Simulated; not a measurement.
# ZrTiN2 (R-3m) in the unnamed code: notebook

One crystal, ZrTiN2, is run at these levels: HSE06, PBE0; tasks: relaxation of cell and atoms, single point.

Program: the unnamed code. These are calculated values, not measurements. Logs are shortened: lines on timing, memory, paths and dates and some standing lists are left out, and cuts for length are marked.

### Step 1. The structure

It takes space group R-3m (No. 166, trigonal). Conventional cell: a = 3.148 Å, b = 3.148 Å, c = 15.354 Å, α = 90.00°, β = 90.00°, γ = 120.00°. Zr (site symmetry -3m) has 6 N at 2.28 Å as nearest neighbours. Around Ti (site symmetry -3m) lie 6 N at 2.17 Å. Around N (site symmetry 3m) lie 3 Ti at 2.17 Å and 3 Zr at 2.28 Å.

The cell comes from a database or a generator and needn't be the stable form of this composition.

### Step 2. Relaxation of cell and atoms, HSE06

Input file input:

```
crystal:
  lattice:
    - [1.5739121241, 0.9086985885, 5.1181518042]
    - [-1.5739121241, 0.9086985885, 5.1181518042]
    - [0.0, -1.8173971771, 5.1181518042]
  atoms:
    - { symbol: Zr, position: [0.5, 0.5, 0.5] }
    - { symbol: Ti, position: [0.0, 0.0, 0.0] }
    - { symbol: "N", position: [0.256326, 0.256326, 0.256326] }
    - { symbol: "N", position: [0.743674, 0.743674, 0.743674] }
hamiltonian:
  xc: hse06
  pseudopotentials: { kind: paw }
kpoints:
  mp_grid: { grid: [6, 6, 6] }
scf:
  occupations: { method: fermi_dirac, width: 0.05 }
output:
  forces: true
  stress: true
  eigenvalues: true
relax:
  f_tol: 0.01
  max_steps: 40
  cell: { stress_tol: 0.05 }
```

Potentials or basis: unnamed-code PAW.

The log of the run:

```text
basis.fft_grid_basis auto: the FFT boxes are laid along the combinations [[1, 0, -1], [0, 1, -1], [0, 0, 1]] of the cell's own vectors, 3.148, 3.148 and 5.431 Å long. The dense box has 24×24×40 points. Along the cell's own vectors, as sized, it would have 40×40×40, 2.78 times as many. Of the 12 symmetry operations that the crystal satisfies within crystal.symmetry.tolerance (time reversal apart; of a slab, those that keep its plane) the dense box along the cell's own vectors carries 12, and the one as laid loses 8 of those. basis.fft_grid_basis: typed keeps the cell's own vectors: state it where this run's energies or levels are differenced outside the engine with another run's, or held beside a run that keeps those vectors.
GPUs: using 1 of 1 available (devices: 1).
Engine: dft, x86_64-unknown-linux-gnu
Pseudopotentials: kind: paw
Pseudopotential: Zr, paw, valence charge 12, recommended cutoff 420 eV (normal), Zr.paw
Pseudopotential: Ti, paw, valence charge 12, recommended cutoff 420 eV (normal), Ti.paw
Pseudopotential: N, paw, valence charge 5, recommended cutoff 420 eV (normal), N.paw
Functional definition: HSE06
  parameter a = 0.25
  parameter omega = 0.11/bohr
  exchange = pbe_x - a*pbe_x_sr(omega) + a*exact_x_sr(omega)
  correlation = pbe_c
device memory: the entry about to start is reckoned to put 0.7 GiB on a device that reports 28.8 GiB free (of which the cap on the GPU budget leaves the run 18.0 GiB)
GPU FFT provider: cuFFT
GPU libraries: cuBLAS 13.8.2, cuFFT 12.4.0, cuSOLVER 12.3.4
Crystal: 4 atoms, lattice volume = 43.920 Å³
Basis set: ecut = 420 eV, 845 PW (Γ), FFT grids on a1−a3, a2−a3, a3, exchange–correlation on 48×48×80 points (8 copies of the dense FFT grid, shifted against one another)
Bands: 21, of which v1, the nominal top of the filled ones, is band 17 counted from 1 (16 counted from 0)
Symmetry: 12 space group operations
Space group: R-3m (ITA 166), of the structure as read, at distance tolerance 3.5e-5 Å
k-points: 32 of 216
Non-local potential: Zr, projectors of the file, l = 0: 3, l = 1: 2, l = 2: 2, l = 3: 2
Non-local potential: Ti, projectors of the file, l = 0: 3, l = 1: 2, l = 2: 3, l = 3: 1
Non-local potential: N, projectors of the file, l = 0: 2, l = 1: 2, l = 2: 1
PAW form: soft (Blöchl's): semilocal exchange-correlation on the pseudo side does not see the compensation charge
PAW frozen core: Zr, regenerated for the run's functional, and the local potential with it (the file was generated under x = pbe(κ = 0.804, μ = 0.2195149727645171), c = pbe(β = 0.06672455060314922))
PAW frozen core: Ti, regenerated for the run's functional, and the local potential with it (the file was generated under x = pbe(κ = 0.804, μ = 0.2195149727645171), c = pbe(β = 0.06672455060314922))
PAW frozen core: N, regenerated for the run's functional, and the local potential with it (the file was generated under x = pbe(κ = 0.804, μ = 0.2195149727645171), c = pbe(β = 0.06672455060314922))
PAW one-centre angular grid: Zr, 590 points (default); XC on 64 Gauss nodes
PAW one-centre angular grid: Ti, 590 points (default); XC on 64 Gauss nodes
PAW one-centre angular grid: N, 110 points (default); XC on 64 Gauss nodes
Initial density: superposition of atomic densities (neutral atoms: chi_scale 0, normalization atom), corrected by the library's trained network
Initial wavefunctions: pseudopotential atomic-orbital guess
GPU buffer pool allocated for 23040 grid points (all kernels)
GPU transforms: local potential and band sums: pruned to the plane-wave sphere, on 24×24×40
Functional: x = pbe(κ = 0.804, μ = 0.2195149727645171), c = pbe(β = 0.06672455060314922), warm-up for x = pbe(κ = 0.804, μ = 0.2195149727645171) + 0.25 (exact − pbe) at short range (hse, ω = 0.20786987370883472 Å⁻¹), c = pbe(β = 0.06672455060314922); HSE06 as pw.x's `hse` composes it (authors' and Libxc's form: `xc: wpbeh`)
SCF iter   1: F=—  HF=-7458.260064 eV  |F-HF|=—  |Δ(HF+E_count)|=         —  Δρ=2.97e-3  dr2=8.21e-3  ethr=1.77e-3  ⟨swp⟩=5.0  Hψ=2743  notcnv=0
preconditioner: auto → Kerker (q_TF=auto, 2.614 Å⁻¹)  [metal: Δε(μ)=0.037 eV  Ē_g=8.378 eV  σ=0.050 eV  W_gap=0.18  n_scr=16 (ndim 8)  ℏωp=23.8 eV  f_vac=0.000  D(μ)=1.34/eV (n_scr^D=8)]
SCF iter   2: F=—  HF=-7458.260737 eV  |F-HF|=—  |Δ(HF+E_count)|=   6.72e-4  Δρ=1.67e-3  dr2=3.09e-3  ethr=2.41e-5  ⟨swp⟩=3.2  Hψ=1727  notcnv=0
iter 3 solved again at ethr=1.22e-7 eV; its pass at ethr=9.10e-6 eV (dr2=4.13e-5 eV) is discarded
SCF iter   3: F=—  HF=-7458.260569 eV  |F-HF|=—  |Δ(HF+E_count)|=   1.68e-4  Δρ=3.82e-4  dr2=6.02e-5  ethr=1.22e-7  ⟨swp⟩=4.8  Hψ=3138  notcnv=0
eigensolver tolerance schedule calibrated: the retry pair's looser diagonalisation under-reported the residual by θ = 0.31 (0.17/decade); ethr = c·dr2/N_el runs at the constant in force after the calibration composes with the one it found (an armed cap, an earlier calibration), c = 3.6e-2
SCF iter   4: F=—  HF=-7458.260561 eV  |F-HF|=—  |Δ(HF+E_count)|=   7.79e-6  Δρ=1.03e-4  dr2=9.56e-6  ethr=6.34e-8  ⟨swp⟩=4.6  Hψ=1780  notcnv=0
[... 375 lines left out ...]
SCF iter   3: F=—  HF=-7459.896677 eV  |F-HF|=—  |Δ(HF+E_count)|=   5.64e-9  Δρ=8.13e-7  dr2=2.10e-10  ethr=1.00e-12  ⟨swp⟩=6.5  Hψ=1951  notcnv=0
SCF iter   4: F=-7459.896677 eV  HF=-7459.896677 eV  |F-HF|=5.46e-12  |Δ(HF+E_count)|=  3.37e-11  Δρ=3.92e-7  dr2=1.41e-11  ethr=1.00e-12  ⟨swp⟩=3.0  Hψ=1348  notcnv=0
SCF 21 converged in 4 iterations: F = -7459.896677 eV  dr2 = 1.41e-11
  Residual-converged pass: ⟨swp⟩=3.1  Hψ=1532  notcnv=0  max |occ|·‖R‖ = 1.2e-7 eV (tolerance 1.3e-7 eV)  dr2=1.32e-11  dr2_onsite=4.12e-12  max |Δocc| = 1.0e-12
hybrid outer 1: dexx = +6.415e-9 eV, tail = 6.28e-9 eV
GPU FFT provider: cuFFT
GPU libraries: cuBLAS 13.8.2, cuFFT 12.4.0, cuSOLVER 12.3.4
GPU buffer pool allocated for 20736 grid points (all kernels)
GPU transforms: local potential and band sums: pruned to the plane-wave sphere, on 24×24×36
Exchange kernel: α = 0.2500, screened, ω = 0.2079 Å⁻¹, Wigner–Seitz truncation, v(0) = 1043.8607 eV·Å³, q-mesh 6×6×6, nearest image of the exchange supercell L = 18.65 Å, pair-density grid 18×18×36, without the augmentation charges, whose exchange is taken in its separable form by FFT convolution over the k-point mesh (the finest that the files' search goes to), smooth part of the exact exchange by density-matrix convolution in up to 4.18 GiB of GPU memory as planned if the GPU has room (build and FFT work areas not counted)
Frozen-core exchange: fock
SCF iter   1: F=—  HF=-7459.896677 eV  |F-HF|=—  |Δ(HF+E_count)|=         —  Δρ=4.04e-7  dr2=2.33e-11  ethr=1.18e-12  ⟨swp⟩=13.2  Hψ=2118  notcnv=0
preconditioner: auto → Kerker (q_TF=auto, 2.630 Å⁻¹)  [metal: Δε(μ)=0.018 eV  Ē_g=10.266 eV  σ=0.050 eV  W_gap=0.09  n_scr=16 (ndim 8)  ℏωp=24.2 eV  f_vac=0.000  D(μ)=1.32/eV (n_scr^D=8)]
SCF iter   2: F=-7459.896677 eV  HF=-7459.896677 eV  |F-HF|=3.64e-12  |Δ(HF+E_count)|=  8.19e-12  Δρ=1.86e-7  dr2=7.10e-12  ethr=1.00e-12  ⟨swp⟩=2.0  Hψ=1236  notcnv=0
SCF 22 converged in 2 iterations: F = -7459.896677 eV  dr2 = 7.10e-12
  Residual-converged pass: ⟨swp⟩=3.0  Hψ=1342  notcnv=0  max |occ|·‖R‖ = 1.3e-7 eV (tolerance 1.3e-7 eV)  dr2=6.27e-12  dr2_onsite=4.72e-13  max |Δocc| = 6.8e-13
hybrid outer 2: dexx = +2.302e-12 eV, tail = 1.51e-11 eV, Δε = 1.20e-6 eV (about 1.45e-6 eV left of the loop's levels), ΔF = 1.51e-7 eV/Å (tail 2.71e-5)
relax step   8: F+E_penalty+E_count = -7459.89667666 eV  Δ(F+E_penalty+E_count) = +4.725e-5 eV  max|allowed force component| = 6.064e-5 eV/Å  Δτ_max = 0.0000 Å  P = -0.001 GPa  Ω = 42.362 Å³  stress off target by 2.29e-3 GPa  SCF on the basis re-selected at this cell (its energy is not comparable with the rows above)  (6 SCF iters)
basis re-selected at this cell: Δ(F+E_penalty+E_count) = +4.725e-5 eV, ΔP = -0.001 GPa vs the last step (what re-selecting the basis moved, of the pressure what is left beyond the Pulay correction that the steps carried, after the strain that the cell walked since its last selection, with what the two solves' SCF thresholds leave and, on support functions, any second-order correction that the steps lacked; it is no measure of the basis error at this ecutwfc). This SCF's stress stands 2.29e-3 GPa from its target on what of the cell is left free (relax.cell.stress_tol is 5.00e-2 GPa) and its largest allowed force component is 6.06e-5 eV/Å (relax.f_tol is 1.00e-2 eV/Å): within both
hybrid SCF converged: 2 outer / 6 inner (+0 warm-up), last move |dexx| = 2.30e-12 eV, tail = 1.51e-11 eV
Stability not checked: this state was not tested for a lower state beside it, because the functional holds exact exchange (a hybrid, or Hartree-Fock), whose exchange loop this test does not read (fock_operator; see scf.lower_state_search)
Free energy (F): -7459.896677 eV
Frozen-core exchange: fock
Harris-Foulkes:  -7459.896677 eV  (|F-HF|=3.64e-12)
Internal energy: -7459.886247 eV  (E = F + TS)
E sigma→0 (E₀):  -7459.891462 eV
Entropy (-TS):   -0.010429 eV (-2.607 meV/atom)
Fermi energy:    18.140838 eV
--- Per-component energies (eV) ---
  E_band       = -175.253780
  E_kinetic    = 875.979169
  E_local      = -1397.708950  (includes V_loc(G=0)·N_el)
  E_nonlocal   = 168.578434
  E_hartree    = 499.850263
  E_xc         = -310.011144
  E_vxc        = -377.849781  (∫ρ·V_xc dr)
  E_exx        = -98.553389  (= α·E_x^exact, valence–valence)
  E_paw        = -4231.072197  (= ΣΔE_a)
  E_vpaw       = -246.846696  (= ΣTr[D̂ρ^β])
  E_aug_tail   = 0.000301  (compensation charges beyond the density's cutoff)
  E_ewald      = -2966.338403
  E_core_change = -0.610331  (= ΣΔE_core)
  E_smearing   = -0.010429  (= −TS)
  E_closure    = -0.000000  (closes the sum)
  Σ components = -7459.896677   (vs F -7459.896677, Δ=0.00e0)
--- Forces (eV/Å), atoms counted from 1 ---
  atom   1  Zr     0.00000000     0.00000000    -0.00000000
  atom   2  Ti    -0.00000000     0.00000000     0.00000000
  atom   3  N      0.00000000     0.00000000    -0.00006064
  atom   4  N     -0.00000000    -0.00000000     0.00006064
  max |Σ_I F_I| component: 5.78e-19 eV/Å
--- Stress (GPa, compression-positive) ---
       -0.000517       0.000000      -0.000000
        0.000000      -0.000517       0.000000
       -0.000000       0.000000      -0.002287
  P = ⅓ Tr σ = -0.0011 GPa (-0.011 kbar)
--- Band table (eV; the first three rows and the last of 32) ---
  k-point 0: bands = ["-44.9972", "-35.2380", "-19.7368", "-19.4725", "-19.4725", "-12.2740", "-11.4243", "-11.4243", "-1.2016", "1.5794", "8.6419", "11.1753", "11.1753", "14.7862", "14.7862", "14.8546", "17.4243", "17.4243", "17.4789", "19.3324", "19.3324"]
  k-point 1: bands = ["-44.9856", "-35.1960", "-19.7107", "-19.5736", "-19.4942", "-12.1970", "-11.8012", "-11.4975", "-0.6716", "1.2124", "9.3381", "11.4344", "11.4475", "12.5131", "13.7786", "13.8873", "17.1708", "18.6119", "18.7034", "19.8279", "19.9796"]
  k-point 2: bands = ["-44.9624", "-35.1109", "-19.7717", "-19.6572", "-19.5371", "-12.4922", "-12.0278", "-11.6399", "0.1738", "0.8191", "10.1515", "10.4770", "11.6687", "11.8902", "12.4964", "12.8867", "16.9639", "18.6218", "19.8401", "20.2006", "21.3127"]
  k-point 31: bands = ["-44.9970", "-35.2394", "-19.7148", "-19.4727", "-19.4727", "-12.3529", "-11.4255", "-11.4255", "0.0659", "0.0916", "11.1293", "11.3396", "12.3475", "12.3475", "12.6153", "12.6153", "18.4815", "18.4815", "18.6102", "18.9825", "19.6173"]
--- Relaxed structure (6 steps of the walk, 6 accepted, 2 SCFs on fresh bases) ---
  F+E_penalty+E_count = -7459.89667666 eV   max|allowed force component| = 6.064e-5 eV/Å   (the final SCF, on the basis selected at the relaxed cell)
  cell:  # Å, volume = 42.3620 Å³
    - [1.5541927166405387, 0.8973135833084853, 5.062629504692524]
    - [-1.5541927166405387, 0.8973135833084853, 5.062629504692524]
    - [8.510744700131251e-33, -1.7946271666664273, 5.062629504683758]
  atoms:
    - { symbol: Zr, position: [0.49999999999999983, 0.49999999999999983, 0.49999999999999994] }
    - { symbol: Ti, position: [-6.001983280116806e-20, -6.001983280116791e-20, -6.001983280027637e-20] }
    - { symbol: N, position: [0.25573979389434376, 0.25573979389434376, 0.2557397938943438] }
    - { symbol: N, position: [0.7442602061056561, 0.7442602061056561, 0.7442602061056562] }
```

Run time: 4.9 min. Hardware: 1 × NVIDIA H100 80GB HBM3 with 2 threads of AMD EPYC 7R13 (Zen 3), shared host; peak memory 3.4 GiB.

Results:

```
Free energy                            : -7459.8967 eV
Relaxed volume                         : 10.59 Å³/atom
Relaxed cell                           : a = 5.371 Å, b = 5.371 Å, c = 5.371 Å, α = 33.64°, β = 33.64°, γ = 33.64°
Space group after relaxing (to 0.05 Å) : R-3m (No. 166)
Energy gained by relaxing              : 12.9 meV/atom
Ionic steps                            : 8
Pressure after relaxing                : 0.0 GPa
Band gap on the k mesh                 : none (metal or under the smearing width)
```

Step by step:
| step | energy change (eV) | largest force (eV/Å) | volume (Å³) |
| --- | --- | --- | --- |
| 1 | 0.0000 | 0.2419 | 43.92 |
| 2 | -0.0456 | 0.2566 | 41.85 |
| 3 | -0.0540 | 0.0175 | 42.43 |
| 4 | -0.0542 | 0.0212 | 42.41 |
| 5 | -0.0544 | 0.0028 | 42.37 |
| 6 | -0.0515 | 0.0026 | 42.37 |
| 7 | -0.0515 | 0.0000 | 42.36 |
| 8 | -0.0515 | 0.0001 | 42.36 |

Final structure:
```
Zr Ti N
1.0
     1.55419    0.89731    5.06263
    -1.55419    0.89731    5.06263
     0.00000   -1.79463    5.06263
Zr Ti N
1 1 2
Direct
  0.50000 0.50000 0.50000
  0.00000 0.00000 0.00000
  0.25574 0.25574 0.25574
  0.74426 0.74426 0.74426
```

Caveat: the k mesh is coarse (spacing up to 0.39 Å⁻¹), so the values aren't converged, least of all with exact exchange; the plane-wave basis is chosen anew once the cell has moved, so the energies of steps on either side of that aren't comparable; the pressure holds a Pulay correction of +0.4 GPa for the finite cutoff; the PAW data sets come from PBE, with cores solved anew for the run's functional, which leaves a small shift of forces and pressure.

### Step 3. Single point, PBE0

Changes to input since step 2:

```diff
@@ -11,6 +11,6 @@
 hamiltonian:
-  xc: hse06
+  xc: pbe0
   pseudopotentials: { kind: paw }
 kpoints:
-  mp_grid: { grid: [6, 6, 6] }
+  mp_grid: { grid: [8, 8, 8] }
 scf:
@@ -21,5 +21 @@
   eigenvalues: true
-relax:
-  f_tol: 0.01
-  max_steps: 40
-  cell: { stress_tol: 0.05 }
```

Potentials or basis: unnamed-code PAW.

Wall time 3.5 min (1 × NVIDIA H100 80GB HBM3 with 2 threads of AMD EPYC 7R13 (Zen 3), shared host); peak memory 5.8 GiB.

The run converged. Its results:

```yaml
Free_energy: -7459.7526 eV
Pressure: -9.6 GPa
Largest_force: 0.178 eV/Å
Band_gap_on_the_k_mesh: none (metal or under the smearing width)
```

Forces on the atoms (eV/Å):
```
Zr   0.000  0.000  0.000
Ti   0.000  0.000  0.000
N    0.000  0.000 -0.178
N    0.000  0.000  0.178
```

Stress tensor (GPa, compression positive):
```
 -9.01   0.00   0.00
  0.00  -9.01   0.00
  0.00   0.00 -10.90
```

Levels at points of the mesh, in eV from the Fermi level:
```csv
k point,band 13,band 14,band 15,band 16,band 17,band 18,band 19,band 20,band 21
"(0.00, 0.00, 0.00)",-7.05,-3.49,-3.49,-3.41,-0.83,-0.83,-0.57,1.61,1.61
"(0.00, 0.00, -0.50)",-7.12,-6.14,-6.02,-5.82,-0.74,-0.61,2.47,2.65,4.57
"(0.00, -0.50, -0.50)",-6.98,-6.78,-4.61,-4.48,-4.22,2.35,2.56,3.15,3.18
"(-0.50, -0.50, -0.50)",-5.93,-5.93,-5.59,-5.59,0.71,0.71,0.92,1.21,1.85
```

Caveat: the pressure holds a Pulay correction of +0.3 GPa for the finite cutoff; the PAW data sets come from PBE, with cores solved anew for the run's functional, which leaves a small shift of forces and pressure; the thresholds are loose for stress.

[end of part 1 of 2]
